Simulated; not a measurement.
MnS:

```
Mn S
1.0
     0.00000    2.47346    2.47346
     2.47346    0.00000    2.47346
     2.47346    2.47346    0.00000
Mn S
1 1
Direct
  0.00000 0.00000 0.00000
  0.75000 0.75000 0.75000
```

The cell is a database's computed one.

* Program: an electronic-structure code
* Task: relaxation of cell and atoms
* Functional: RPBE
* Potentials or basis: JTH PAW
* Cutoff: 1290 eV (not typed: the program's choice for these potentials)
* k mesh: 9 × 9 × 9
* Occupations: fermi-dirac, width 0.1 eV
* Spin: collinear spin, ferromagnetic start
* Starting moments: [4.0, 0.0] μB
* Hubbard terms: Mn d U = 6 eV

At the start: volume 15.13 Å³/atom.

Question: Where does the relaxation end?

Answer: It ends after 7 steps and the volume is 25.12 Å³/atom (+66.0 %); space group F-43m (No. 216, to 0.05 Å); moment 5.00 μB per cell.

Step by step:
| step | energy change (eV) | largest force (eV/Å) | volume (Å³) |
| --- | --- | --- | --- |
| 1 | 0.0000 | 0.0000 | 30.27 |
| 2 | -1.5942 | 0.0000 | 34.91 |
| 3 | -2.4933 | 0.0000 | 40.01 |
| 4 | -2.9033 | 0.0000 | 45.60 |
| 5 | -2.9829 | 0.0000 | 50.24 |
| 6 | -2.9867 | 0.0000 | 50.24 |
| 7 | -2.9867 | 0.0000 | 50.24 |

Final structure:
```xyz
2
Lattice="0.0000 2.9288 2.9288 2.9288 0.0000 2.9288 2.9288 2.9288 0.0000" Properties=species:S:1:pos:R:3 pbc="T T T"
Mn    0.0000    0.0000    0.0000
S     4.3931    4.3931    4.3931
```

Caveat: the magnetic or orbital state may not be the lowest; the electronic state changed during the relaxation; the volume moved by over 15 %; the plane-wave basis is chosen anew once the cell has moved, so the energies of steps on either side of that aren't comparable; a cell with one magnetic atom can't hold antiferromagnetic order, which such compounds often take.

The RPBE+U cell relaxation behind this (2 atoms in its input) took 43 s of wall time on one thread of AMD EPYC 9B45 (Zen 5), with a peak memory of 0.77 GiB. Launch command: `dft run input.yaml --threads 1 --pin off --max-ram 2560MiB --backend cpu --events-out ev --progress --plain --runs-dir out`. The host was shared, so the time is rough. The program was a development build.
